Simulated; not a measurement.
MgTe: strain energy, fitted

MgTe, F-43m, a = 6.509 Å. This isn't the usual stable structure of the compound. The program: PBE, PAW, 420 eV, Γ-centred 6×6×4 mesh on 4 atoms, Gaussian smearing 0.02 eV; no spin polarisation. Series: strain along c alone, the other axes held, atoms fixed by symmetry; x is the strain in per cent. The axes a, b, c are those of the computed cell (4.603, 4.603, 6.509 Å), along [1 1 0], [-1 1 0], [0 0 1] of the cell named above. y is the free energy over the unstrained cell, V0 = 34.476 Å³/atom.

```
x (%) y (meV/atom)
 -6.0             ?
 -4.0          7.62
 -2.0          1.86
  0.0          0.00
  2.0          1.93
  4.0          7.55
  6.0         16.75
```

Q: Fit y = c2 x² + c3 x³ to the other rows, turn c2 into a modulus, and predict the missing energy.

A: Least squares on the rows shown. y = 0.47247 x² − 0.0010886 x³. In eV per unit strain² c2 is 4.725; this is C33 with relaxed ions (E = ½ C33 V0 ε²): 2 × 4.725 × 160.2 / (34.476) = 44 GPa. The unstrained cell keeps some stress along the strain, worth a slope of 0.03 meV/atom per %, which the form leaves out. At x = -6.0 the fit asked for gives 17.24 meV/atom. The run gave 17.35 meV/atom, so the fit is 0.11 meV/atom too low, a small miss on the scale of the series.

Timing: 14 of the runs behind this (inputs of 4 atoms) took 17 to 80 s of wall time each (median 47 s), on one thread (processor not recorded). The program was a development build.
